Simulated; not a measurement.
## BaO: the effect of functional

BaO:

```
CELL_PARAMETERS angstrom
0.00000 2.73154 2.73154
2.73154 0.00000 2.73154
2.73154 2.73154 0.00000
ATOMIC_POSITIONS crystal
Ba 0.00000 0.00000 0.00000
O 0.50000 0.50000 0.50000
```

The cell isn't the ideal one: volume scaled by 0.98.

Alike in all runs:

```yaml
Program: an electronic-structure code
Task: single point
Potentials_or_basis: built-in PAW
k_mesh: 8 × 8 × 8
Occupations: fermi-dirac, width 0.05 eV
Spin: no spin polarisation
```

```tsv
functional	cutoff	gap on the mesh (eV)	pressure (GPa)
LDA	420 eV (not typed: the program's choice for these potentials)	1.75	-1.3
PBEsol	420 eV (not typed: the program's choice for these potentials)	?	?
r2SCAN	500 eV (not typed: the program's choice for these potentials)	2.22	3.7
```

Problem. What does the run with functional PBEsol give?

Solution. gap on the mesh 1.78 eV; pressure 1.2 GPa.

Caveats: spin-orbit coupling is left out, which moves the levels of the heavy elements; the PAW data sets come from PBE, with cores solved anew for the run's functional, which leaves a small shift of forces and pressure.

A k mesh can miss the band edges.

Wall time of the runs with 2 atoms in the input: PBEsol single point, 0.8 s; LDA single point, 1.1 s; r2SCAN single point, 2.7 s. They ran on 2 threads of AMD EPYC 7R43 (Zen 3). Each time covers all that its run computed. The hosts were shared with other jobs. The program was a development build.
